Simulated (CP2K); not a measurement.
# NaI at PBE/SZV: moving one setting at a time

Which settings matter? One reference run, then one change at a time; some changes are unwise on purpose.

Computed with CP2K 2026.2 (PBE/SZV, atoms fixed, no spin polarisation, unless a step's input says otherwise).

## 1. Starting point

It takes space group Fm-3m (No. 225, cubic). Conventional cell: a = 6.459 Å, b = 6.459 Å, c = 6.459 Å, α = 90.00°, β = 90.00°, γ = 90.00°. Na (site symmetry m-3m) is surrounded by 6 I at 3.23 Å. I (site symmetry m-3m) has 6 Na at 3.23 Å as nearest neighbours.

Structure file:

```cif
data_structure
_symmetry_space_group_name_H-M 'P 1'
_symmetry_Int_Tables_number 1
_cell_length_a 4.5674
_cell_length_b 4.5674
_cell_length_c 4.5674
_cell_angle_alpha 60.000
_cell_angle_beta 60.000
_cell_angle_gamma 60.000
_cell_volume 67.37
loop_
_atom_site_label
_atom_site_type_symbol
_atom_site_fract_x
_atom_site_fract_y
_atom_site_fract_z
_atom_site_occupancy
Na1 Na 0.00000 0.00000 0.00000 1
I1 I 0.50000 0.50000 0.50000 1
```

## 2. The reference run

A small atomic basis brings errors of its own in gap and pressure, and the grid adds noise to the pressure.

The input, run.inp:

```
&GLOBAL
 PROJECT run
 RUN_TYPE ENERGY_FORCE
 PRINT_LEVEL LOW
&END GLOBAL
&FORCE_EVAL
 METHOD QS
 STRESS_TENSOR ANALYTICAL
 &DFT
  BASIS_SET_FILE_NAME BASIS_MOLOPT
  POTENTIAL_FILE_NAME GTH_POTENTIALS
  &QS
   EXTRAPOLATION USE_GUESS
  &END QS
  &MGRID
   CUTOFF 700
   REL_CUTOFF 50
  &END MGRID
  &XC
   &XC_FUNCTIONAL PBE
   &END XC_FUNCTIONAL
  &END XC
  &KPOINTS
   SCHEME MONKHORST-PACK 5 5 5
   SYMMETRY F
   FULL_GRID F
  &END KPOINTS
  &SCF
   ADDED_MOS 8
   EPS_SCF 1e-6
   MAX_SCF 80
   &DIAGONALIZATION
   &END DIAGONALIZATION
   &MIXING
    METHOD BROYDEN_MIXING
    ALPHA 0.3
   &END MIXING
   &SMEAR
    METHOD FERMI_DIRAC
    ELECTRONIC_TEMPERATURE [K] 232
   &END SMEAR
   &PRINT
    &ITERATION_INFO
    &END ITERATION_INFO
   &END PRINT
  &END SCF
  &PRINT
   &BAND_STRUCTURE
    FILE_NAME bands.bs
    ADDED_MOS 6
    &KPOINT_SET
     UNITS B_VECTOR
     SPECIAL_POINT 0.00000000 0.00000000 0.00000000
     NPOINTS 0
    &END KPOINT_SET
    &KPOINT_SET
     UNITS B_VECTOR
     SPECIAL_POINT 0.50000000 0.00000000 0.50000000
     NPOINTS 0
    &END KPOINT_SET
    &KPOINT_SET
     UNITS B_VECTOR
     SPECIAL_POINT 0.62500000 0.25000000 0.62500000
     NPOINTS 0
    &END KPOINT_SET
    &KPOINT_SET
     UNITS B_VECTOR
     SPECIAL_POINT 0.37500000 0.37500000 0.75000000
     NPOINTS 0
    &END KPOINT_SET
    &KPOINT_SET
     UNITS B_VECTOR
     SPECIAL_POINT 0.50000000 0.50000000 0.50000000
     NPOINTS 0
    &END KPOINT_SET
    &KPOINT_SET
     UNITS B_VECTOR
     SPECIAL_POINT 0.50000000 0.25000000 0.75000000
     NPOINTS 0
    &END KPOINT_SET
   &END BAND_STRUCTURE
  &END PRINT
 &END DFT
 &SUBSYS
  &CELL
   A 4.56738375 0.00000000 0.00000000
   B 2.28369187 3.95547036 0.00000000
   C 2.28369187 1.31849012 3.72925321
  &END CELL
  &COORD
   SCALED
   Na 0.00000000 -0.00000000 -0.00000000
   I 0.50000000 0.50000000 0.50000000
  &END COORD
  &KIND Na
   BASIS_SET SZV-MOLOPT-SR-GTH
   POTENTIAL GTH-PBE
  &END KIND
  &KIND I
   BASIS_SET SZV-MOLOPT-SR-GTH
   POTENTIAL GTH-PBE
  &END KIND
 &END SUBSYS
 &PRINT
  &STRESS_TENSOR
  &END STRESS_TENSOR
  &FORCES
  &END FORCES
 &END PRINT
&END FORCE_EVAL
```

The run is started by

```sh
cp2k.psmp -i run.inp
```

Standard output, shortened:

```text
[...]
 CP2K| version string:                                       CP2K version 2026.2
[...]
                             - Atoms:                                          2
[...]
                             - Spherical basis functions:                      9
[...]
 Number of electrons:                                                         16
[...]
     1 NoMix/Diag. 0.30E+00    0.2     0.89487086       -59.3579768181 -5.94E+01
[...]
     8 Broy./Diag. 0.30E+00    0.3     0.00000025       -59.3409632531 -2.58E-05
  *** SCF run converged in     8 steps ***
[...]
  Overlap energy of the core charge distribution:               0.00000000000000
  Self energy of the core charge distribution:               -151.62595057845951
  Core Hamiltonian energy:                                     39.22601990812397
  Hartree energy:                                              62.56979372795118
  Exchange-correlation energy:                                 -9.51082631073969
  Electronic entropic energy:                                  -0.00000000000000
  Fermi energy:                                                 0.13361736681405
  Total energy:                                               -59.34096325312404
  Total energy (extrapolated to T->0):                        -59.34096325312404
[...]
 ENERGY| Total FORCE_EVAL ( QS ) energy [hartree]            -59.340994199524452
 FORCES| Atomic forces [hartree/bohr]
 FORCES|   Atom     x               y               z               |f|
 FORCES|      1  7.92722611E-14  4.77248444E-14  5.00721484E-14   1.05209183E-13
 FORCES|      2 -2.78916712E-14 -2.02497580E-14 -2.20258358E-14   4.09039786E-14
 FORCES| Sum     5.13805899E-14  2.74750864E-14  2.80463126E-14
 FORCES| Total atomic force                                       6.46640630E-14
 STRESS| Analytical stress tensor [bar]
 STRESS|                        x                   y                   z
 STRESS|      x        1.18903001543E+04   6.10395652846E+02   4.31614905279E+02
 STRESS|      y        6.10395652846E+02   1.11854759094E+04   2.49192914856E+02
 STRESS|      z        4.31614905279E+02   2.49192914856E+02   1.10092704479E+04
 STRESS| 1/3 Trace                                             1.13616821705E+04
 STRESS| Determinant                                           1.45742560820E+12
[...]
```

Run time: 3.4 s. Hardware: 2 threads of Arm Neoverse V2, shared host; peak memory 0.37 GiB.

Gap 3.51 eV; pressure 1.1 GPa.

## 3. Change: XC_FUNCTIONAL = PADE

run.inp: that of step 2 with these lines changed.

```diff
@@ -19,3 +19,3 @@
   &XC
-   &XC_FUNCTIONAL PBE
+   &XC_FUNCTIONAL PADE
    &END XC_FUNCTIONAL
```

The run is started by

```sh
cp2k.psmp -i run.inp
```

Standard output, shortened:

```text
[...]
 CP2K| version string:                                       CP2K version 2026.2
[...]
                             - Atoms:                                          2
[...]
                             - Spherical basis functions:                      9
[...]
 Number of electrons:                                                         16
[...]
     1 NoMix/Diag. 0.30E+00    0.2     0.85039599       -59.1285245282 -5.91E+01
[...]
     8 Broy./Diag. 0.30E+00    0.3     0.00000023       -59.1007017614 -9.27E-06
  *** SCF run converged in     8 steps ***
[...]
  Overlap energy of the core charge distribution:               0.00000000000000
  Self energy of the core charge distribution:               -151.62595057845951
  Core Hamiltonian energy:                                     39.18142080176793
  Hartree energy:                                              62.60142273176895
  Exchange-correlation energy:                                 -9.25759471645238
  Electronic entropic energy:                                  -0.00000000000000
  Fermi energy:                                                 0.13046427858344
  Total energy:                                               -59.10070176137501
  Total energy (extrapolated to T->0):                        -59.10070176137501
[...]
 ENERGY| Total FORCE_EVAL ( QS ) energy [hartree]            -59.100731180358508
 FORCES| Atomic forces [hartree/bohr]
 FORCES|   Atom     x               y               z               |f|
 FORCES|      1  2.75987227E-14  5.84181788E-15  4.15190968E-15   2.85141137E-14
 FORCES|      2 -2.81761793E-14 -2.05955430E-14 -1.63094593E-14   3.85236543E-14
 FORCES| Sum    -5.77456645E-16 -1.47537252E-14 -1.21575497E-14
 FORCES| Total atomic force                                       1.91262091E-14
 STRESS| Analytical stress tensor [bar]
 STRESS|                        x                   y                   z
 STRESS|      x       -3.63993524901E+03   6.64061887862E-01   4.69562645417E-01
 STRESS|      y        6.64061887862E-01  -3.64070209755E+03   2.71036169561E-01
 STRESS|      z        4.69562645417E-01   2.71036169561E-01  -3.64089320365E+03
 STRESS| 1/3 Trace                                            -3.64051018340E+03
 STRESS| Determinant                                          -4.82488224089E+10
[...]
```

Run time: 2.7 s. Hardware: 2 threads of Arm Neoverse V2, shared host; peak memory 0.35 GiB.

Totals of another method or basis aren't compared here.

## 4. Change: REL_CUTOFF = 30

run.inp: that of step 3 with these lines changed.

```diff
@@ -16,6 +16,6 @@
    CUTOFF 700
-   REL_CUTOFF 50
+   REL_CUTOFF 30
   &END MGRID
   &XC
-   &XC_FUNCTIONAL PADE
+   &XC_FUNCTIONAL PBE
    &END XC_FUNCTIONAL
```

The run is started by

```sh
cp2k.psmp -i run.inp
```

Standard output, shortened:

```text
[...]
 CP2K| version string:                                       CP2K version 2026.2
[...]
                             - Atoms:                                          2
[...]
                             - Spherical basis functions:                      9
[...]
 Number of electrons:                                                         16
[...]
     1 NoMix/Diag. 0.30E+00    0.2     0.89487315       -59.3579836862 -5.94E+01
[...]
     8 Broy./Diag. 0.30E+00    0.3     0.00000025       -59.3409706003 -2.57E-05
  *** SCF run converged in     8 steps ***
[...]
  Overlap energy of the core charge distribution:               0.00000000000000
  Self energy of the core charge distribution:               -151.62595057845951
  Core Hamiltonian energy:                                     39.22602380068845
  Hartree energy:                                              62.56978496788340
  Exchange-correlation energy:                                 -9.51082879042515
  Electronic entropic energy:                                  -0.00000000000000
  Fermi energy:                                                 0.13361806263798
  Total energy:                                               -59.34097060031280
  Total energy (extrapolated to T->0):                        -59.34097060031280
[...]
 ENERGY| Total FORCE_EVAL ( QS ) energy [hartree]            -59.341001627911737
 FORCES| Atomic forces [hartree/bohr]
 FORCES|   Atom     x               y               z               |f|
 FORCES|      1  2.94125473E-14 -5.52090920E-15 -2.06385362E-14   3.63528204E-14
 FORCES|      2 -2.86919328E-14 -1.54829163E-14 -1.62685732E-14   3.64364403E-14
 FORCES| Sum     7.20614503E-16 -2.10038255E-14 -3.69071094E-14
 FORCES| Total atomic force                                       4.24713397E-14
 STRESS| Analytical stress tensor [bar]
 STRESS|                        x                   y                   z
 STRESS|      x        1.19638837295E+04   6.37058197724E+02   4.50468170768E+02
 STRESS|      y        6.37058197724E+02   1.12282722303E+04   2.60077852995E+02
 STRESS|      z        4.50468170768E+02   2.60077852995E+02   1.10443699531E+04
 STRESS| 1/3 Trace                                             1.14121753043E+04
 STRESS| Determinant                                           1.47621084773E+12
[...]
```

Run time: 3.1 s. Hardware: 2 threads of Arm Neoverse V2, shared host; peak memory 0.37 GiB.

Against the reference run the gap moves by 0.00 eV and the energy by -0.1 meV/atom.

## 5. Change: REL_CUTOFF = 80

run.inp: that of step 4 with these lines changed.

```diff
@@ -16,3 +16,3 @@
    CUTOFF 700
-   REL_CUTOFF 30
+   REL_CUTOFF 80
   &END MGRID
```

The run is started by

```sh
cp2k.psmp -i run.inp
```

Standard output, shortened:

```text
[...]
 CP2K| version string:                                       CP2K version 2026.2
[...]
                             - Atoms:                                          2
[...]
                             - Spherical basis functions:                      9
[...]
 Number of electrons:                                                         16
[...]
     1 NoMix/Diag. 0.30E+00    0.3     0.89487082       -59.3579766888 -5.94E+01
[...]
     8 Broy./Diag. 0.30E+00    0.4     0.00000025       -59.3409631111 -2.58E-05
  *** SCF run converged in     8 steps ***
[...]
  Overlap energy of the core charge distribution:               0.00000000000000
  Self energy of the core charge distribution:               -151.62595057845951
  Core Hamiltonian energy:                                     39.22601988627446
  Hartree energy:                                              62.56979386967968
  Exchange-correlation energy:                                 -9.51082628862017
  Electronic entropic energy:                                  -0.00000000000000
  Fermi energy:                                                 0.13361735969543
  Total energy:                                               -59.34096311112555
  Total energy (extrapolated to T->0):                        -59.34096311112555
[...]
 ENERGY| Total FORCE_EVAL ( QS ) energy [hartree]            -59.340994057388393
 FORCES| Atomic forces [hartree/bohr]
 FORCES|   Atom     x               y               z               |f|
 FORCES|      1  3.65762951E-14  1.53686952E-14 -4.29434158E-15   3.99056829E-14
 FORCES|      2 -2.36355312E-14 -1.58509352E-14 -1.65676040E-14   3.29298646E-14
 FORCES| Sum     1.29407639E-14 -4.82239926E-16 -2.08619456E-14
 FORCES| Total atomic force                                       2.45543621E-14
 STRESS| Analytical stress tensor [bar]
 STRESS|                        x                   y                   z
 STRESS|      x        1.18887777999E+04   6.09775292384E+02   4.31176244191E+02
 STRESS|      y        6.09775292384E+02   1.11846698855E+04   2.48939653773E+02
 STRESS|      z        4.31176244191E+02   2.48939653773E+02   1.10086435069E+04
 STRESS| 1/3 Trace                                             1.13606970641E+04
 STRESS| Determinant                                           1.45706342025E+12
[...]
```

It took 3.9 s on 2 threads of Arm Neoverse V2, shared host; peak memory 0.37 GiB.

Against the reference run the gap moves by 0.00 eV and the energy by 0.0 meV/atom.

## 6. Change: XC_FUNCTIONAL = BP

run.inp: that of step 5 with these lines changed.

```diff
@@ -16,6 +16,6 @@
    CUTOFF 700
-   REL_CUTOFF 80
+   REL_CUTOFF 50
   &END MGRID
   &XC
-   &XC_FUNCTIONAL PBE
+   &XC_FUNCTIONAL BP
    &END XC_FUNCTIONAL
```

The run is started by

```sh
cp2k.psmp -i run.inp
```

Standard output, shortened:

```text
[...]
 CP2K| version string:                                       CP2K version 2026.2
[...]
                             - Atoms:                                          2
[...]
                             - Spherical basis functions:                      9
[...]
 Number of electrons:                                                         16
[...]
     1 NoMix/Diag. 0.30E+00    0.2     0.89799991       -59.4323460887 -5.94E+01
[...]
     8 Broy./Diag. 0.30E+00    0.3     0.00000044       -59.4166106482 -5.36E-06
  *** SCF run converged in     8 steps ***
[...]
  Overlap energy of the core charge distribution:               0.00000000000000
  Self energy of the core charge distribution:               -151.62595057845951
  Core Hamiltonian energy:                                     39.22955389960871
  Hartree energy:                                              62.56732651941829
  Exchange-correlation energy:                                 -9.58754048873257
  Electronic entropic energy:                                  -0.00000000000000
  Fermi energy:                                                 0.13174946547518
  Total energy:                                               -59.41661064816508
  Total energy (extrapolated to T->0):                        -59.41661064816508
[...]
 ENERGY| Total FORCE_EVAL ( QS ) energy [hartree]            -59.416643040579451
 FORCES| Atomic forces [hartree/bohr]
 FORCES|   Atom     x               y               z               |f|
 FORCES|      1  1.13807681E-13  5.18622469E-14  6.16831524E-14   1.39451397E-13
 FORCES|      2 -2.94619328E-14 -1.55670779E-14 -1.56984993E-14   3.68345257E-14
 FORCES| Sum     8.43457481E-14  3.62951690E-14  4.59846531E-14
 FORCES| Total atomic force                                       1.02694366E-13
 STRESS| Analytical stress tensor [bar]
 STRESS|                        x                   y                   z
 STRESS|      x        1.86137757226E+04   2.85202890329E+03   2.01668896161E+03
 STRESS|      y        2.85202890329E+03   1.53205363724E+04   1.16433585199E+03
 STRESS|      z        2.01668896161E+03   1.16433585199E+03   1.44972270817E+04
 STRESS| 1/3 Trace                                             1.61438463922E+04
 STRESS| Determinant                                           3.94214698380E+12
[...]
```

Run time: 3.2 s. Hardware: 2 threads of Arm Neoverse V2, shared host; peak memory 0.37 GiB.

Totals of another method or basis aren't compared here.

## 7. Change: EPS_SCF = 1e-4

run.inp: that of step 6 with these lines changed.

```diff
@@ -19,3 +19,3 @@
   &XC
-   &XC_FUNCTIONAL BP
+   &XC_FUNCTIONAL PBE
    &END XC_FUNCTIONAL
@@ -29,3 +29,3 @@
    ADDED_MOS 8
-   EPS_SCF 1e-6
+   EPS_SCF 1e-4
    MAX_SCF 80
```

The run is started by

```sh
cp2k.psmp -i run.inp
```

Standard output, shortened:

```text
[...]
 CP2K| version string:                                       CP2K version 2026.2
[...]
                             - Atoms:                                          2
[...]
                             - Spherical basis functions:                      9
[...]
 Number of electrons:                                                         16
[...]
     1 NoMix/Diag. 0.30E+00    0.2     0.89487086       -59.3579768181 -5.94E+01
[...]
     6 Broy./Diag. 0.30E+00    0.3     0.00000964       -59.3419420283  6.01E-04
  *** SCF run converged in     6 steps ***
[...]
  Overlap energy of the core charge distribution:               0.00000000000000
  Self energy of the core charge distribution:               -151.62595057845951
  Core Hamiltonian energy:                                     39.22602182470965
  Hartree energy:                                              62.56891950856162
  Exchange-correlation energy:                                 -9.51093278310670
  Electronic entropic energy:                                  -0.00000000000000
  Fermi energy:                                                 0.13366360117501
  Total energy:                                               -59.34194202829494
  Total energy (extrapolated to T->0):                        -59.34194202829494
[...]
 ENERGY| Total FORCE_EVAL ( QS ) energy [hartree]            -59.340994198942951
 FORCES| Atomic forces [hartree/bohr]
 FORCES|   Atom     x               y               z               |f|
 FORCES|      1 -5.93741771E-15 -8.17086852E-15 -4.60741938E-14   4.71682876E-14
 FORCES|      2 -3.33716686E-14 -1.96688228E-14 -2.10994633E-14   4.41102960E-14
 FORCES| Sum    -3.93090863E-14 -2.78396914E-14 -6.71736572E-14
 FORCES| Total atomic force                                       8.26592578E-14
 STRESS| Analytical stress tensor [bar]
 STRESS|                        x                   y                   z
 STRESS|      x        1.18909639980E+04   6.10384141513E+02   4.31606765528E+02
 STRESS|      y        6.10384141513E+02   1.11861530453E+04   2.49188215377E+02
 STRESS|      z        4.31606765528E+02   2.49188215377E+02   1.10099509068E+04
 STRESS| 1/3 Trace                                             1.13623559834E+04
 STRESS| Determinant                                           1.45768634446E+12
[...]
```

It took 2.8 s on 2 threads of Arm Neoverse V2, shared host; peak memory 0.37 GiB.

Against the reference run the gap moves by 0.00 eV and the energy by 0.0 meV/atom.

## 8. Change: BASIS_SET = TZVP-MOLOPT-SR-GTH

run.inp: that of step 7 with these lines changed.

```diff
@@ -29,3 +29,3 @@
    ADDED_MOS 8
-   EPS_SCF 1e-4
+   EPS_SCF 1e-6
    MAX_SCF 80
@@ -95,3 +95,3 @@
   &KIND Na
-   BASIS_SET SZV-MOLOPT-SR-GTH
+   BASIS_SET TZVP-MOLOPT-SR-GTH
    POTENTIAL GTH-PBE
@@ -99,3 +99,3 @@
   &KIND I
-   BASIS_SET SZV-MOLOPT-SR-GTH
+   BASIS_SET TZVP-MOLOPT-SR-GTH
    POTENTIAL GTH-PBE
```

The run is started by

```sh
cp2k.psmp -i run.inp
```

Standard output:

```text
[... start of the log left out ...]
 * /| |                                                                        *
 *******************************************************************************

 ===== Routine Calling Stack =====

            3 read_qs_kind
            2 create_qs_kind_set
            1 CP2K

Program received signal SIGABRT: Process abort signal.

Backtrace for this error:
#0  0x4cc15dddf957 in ???
#1  0x4cc17e694cac in __pthread_kill_implementation
#2  0x4cc17e63bfb7 in raise
#3  0x4cc17e625d37 in abort
#4  0x4cc15e4b2d83 in ???
#5  0x4cc15e4b4297 in ???
#6  0x4cc15e40551b in ???
#7  0x4cc15e0ec01b in ???
#8  0x4cc15e0f4daf in ???
#9  0x4cc15e1c7903 in ???
#10  0x4cc15e083803 in ???
#11  0x4cc15de8546f in ???
#12  0x4cc15e766783 in ???
#13  0x4cc15e769d0b in ???
#14  0x4cc15de80db3 in ???
#15  0x4cc15de7ef13 in ???
#16  0x4cc17e626573 in __libc_start_call_main
#17  0x4cc17e626657 in __libc_start_main_impl
#18  0x4cc15de7f06f in ???
#19  0xffffffffffffffff in ???
```

Wall time 0.21 s (2 threads of Arm Neoverse V2, shared host); peak memory 0.13 GiB.

The program refused the job.

## 9. What moved

| change | ends | gap (eV) | energy (meV/atom) | pressure (GPa) | time |
| --- | --- | --- | --- | --- | --- |
| none | converged | 3.51 | 0 | 1.1 | 3.4 s |
| XC_FUNCTIONAL = PADE | converged | -0.48 | – | -1.5 | 2.7 s |
| REL_CUTOFF = 30 | converged | 0.00 | -0.1 | 0.0 | 3.1 s |
| REL_CUTOFF = 80 | converged | 0.00 | 0.0 | 0.0 | 3.9 s |
| XC_FUNCTIONAL = BP | converged | +0.03 | – | +0.5 | 3.2 s |
| EPS_SCF = 1e-4 | converged | 0.00 | 0.0 | 0.0 | 2.8 s |
| BASIS_SET = TZVP-MOLOPT-SR-GTH | refused | – | – | – | 0.21 s |

The first row holds values, the others changes from it. Keys are the program's: temperature in eV (tblite) or K (CP2K), cutoffs in Ry, CUTOFP in Å. The numerical settings tried leave the energy within 0.5 meV/atom. 1 of the 6 changes gave no result. The changed runs test settings; they are no properties of the crystal.
